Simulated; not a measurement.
**NiPt: the effect of functional**

Crystal: NiPt.

```
Pt Ni
1.0
     1.33531    0.77094    4.17248
    -1.33531    0.77094    4.17248
     0.00000   -1.54188    4.17248
Pt Ni
1 1
Direct
  0.50000 0.50000 0.50000
  0.00000 0.00000 0.00000
```

The cell comes from a database or a generator and needn't be the stable form of this composition.

The cell isn't the ideal one: volume scaled by 0.96.

Alike in all runs:

```yaml
Program: an electronic-structure code
Task: single point
Potentials_or_basis: built-in PAW
k_mesh: 11 × 11 × 11
Occupations: fermi-dirac, width 0.05 eV
Spin: collinear spin, ferromagnetic start
Starting_moments: "[0.0, 1.0] μB"
```

**Question.** One run gave: pressure 9.5 GPa; moment 1.10 μB. Which functional did it use?
A. PBEsol
B. r2SCAN
C. LDA

**Answer.** B.

```tsv
functional	cutoff	pressure (GPa)	moment (μB)
LDA	420 eV (not typed: the program's choice for these potentials)	-4.0	0.97
PBEsol	420 eV (not typed: the program's choice for these potentials)	2.6	1.01
r2SCAN	500 eV (not typed: the program's choice for these potentials)	9.5	1.10
```

Caveats: the PAW data sets come from PBE, with cores solved anew for the run's functional, which leaves a small shift of forces and pressure; the magnetic or orbital state may not be the lowest (some runs).

Runs at the PBE level aren't shown here.

Wall-clock times with 2 atoms in the input: PBEsol single point, 9.9 s; LDA single point, 12 s; r2SCAN single point, 37 s. They ran on one thread of Intel Xeon at 2.3 GHz. Launch command: `dft run input.yaml --threads 1 --pin off --max-ram 3584MiB --backend cpu --events-out ev --progress --plain --runs-dir out`. Each time covers all that its run computed. The hosts were shared with other jobs. The program was a development build.
